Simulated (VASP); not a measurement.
# FeNi (Tetrataenite): single point with PBE

The system is FeNi (Tetrataenite).

```xyz
2
Lattice="2.5330 0.0000 0.0000 0.0000 2.5330 0.0000 0.0000 0.0000 3.5820" Properties=species:S:1:pos:R:3 pbc="T T T"
Ni    1.2674    1.2391    1.8026
Fe    0.0087   -0.0180    0.0428
```

The cell isn't the ideal one: atoms moved at random, drawn with an rms of 0.05 Å.

* Program: VASP 6.6.1
* Task: single point
* Functional: PBE
* Potentials or basis: VASP PAW PBE potentials, release 64 (Ni, Fe)
* Cutoff: 520 eV
* k mesh: 10 × 10 × 8
* Occupations: fermi-dirac, width 0.05 eV
* Spin: collinear spin, ferromagnetic start
* Starting moments: [1.0, 3.0] μB
* Further INCAR settings: ALGO = Normal; EDIFF = 1e-07; NBANDS = 20

```
Pressure                                              : -2.5 GPa
Largest force                                         : 0.258 eV/Å
Band gap on the k mesh                                : none (metal or under the smearing width)
Net moment                                            : 3.31 μB per cell
Site moments                                          : Ni +0.64; Fe +2.68 μB
Valence electrons inside the program's atomic spheres : Ni 9.33; Fe 7.13
```

Forces on the atoms (eV/Å):
```
Ni   0.032  0.038  0.253
Fe  -0.032 -0.038 -0.253
```

Stress tensor (GPa, compression positive):
```
-2.54  0.00  0.04
 0.00 -2.54  0.04
 0.04  0.04 -2.45
```

Levels at points of the mesh, in eV from the Fermi level:
Spin up:
```
           k point  band 9  band 10  band 11  band 12  band 13  band 14
(0.00, 0.00, 0.00)   -0.73    -0.51    -0.51     2.38     9.05    14.31
(0.50, 0.00, 0.00)   -1.50    -1.42     0.66     1.18    11.20    11.26
(0.00, 0.50, 0.00)   -1.51    -1.42     0.66     1.18    11.20    11.27
(0.50, 0.50, 0.00)   -0.51    -0.24     2.41     2.41     8.85     9.25
(0.00, 0.00, 0.50)   -1.60    -1.60    -1.21    -1.01    18.47    18.47
(0.50, 0.00, 0.50)   -0.68    -0.66    -0.30    -0.24     5.46     5.95
(0.00, 0.50, 0.50)   -0.68    -0.66    -0.30    -0.24     5.46     5.95
(0.50, 0.50, 0.50)   -0.73    -0.24     7.49     7.50     7.71     7.71
```
Spin down:
| k point | band 6 | band 7 | band 8 | band 9 | band 10 | band 11 |
| --- | --- | --- | --- | --- | --- | --- |
| (0.00, 0.00, 0.00) | -0.86 | -0.47 | 0.37 | 1.62 | 1.62 | 2.04 |
| (0.50, 0.00, 0.00) | -1.18 | -0.89 | -0.74 | 0.83 | 1.19 | 1.47 |
| (0.00, 0.50, 0.00) | -1.18 | -0.89 | -0.74 | 0.83 | 1.19 | 1.47 |
| (0.50, 0.50, 0.00) | 0.66 | 1.37 | 1.37 | 1.71 | 2.35 | 2.47 |
| (0.00, 0.00, 0.50) | -0.94 | -0.94 | -0.41 | 0.32 | 0.85 | 0.85 |
| (0.50, 0.00, 0.50) | -0.53 | -0.32 | -0.17 | 0.54 | 1.44 | 1.58 |
| (0.00, 0.50, 0.50) | -0.53 | -0.32 | -0.17 | 0.54 | 1.44 | 1.58 |
| (0.50, 0.50, 0.50) | -1.49 | -0.73 | 0.36 | 1.22 | 2.35 | 8.05 |

Wall time 3.9 min on 1 thread of Intel(R) Xeon(R) Platinum 8488C (Sapphire Rapids), with other jobs on the host, peak memory 0.38 GiB.
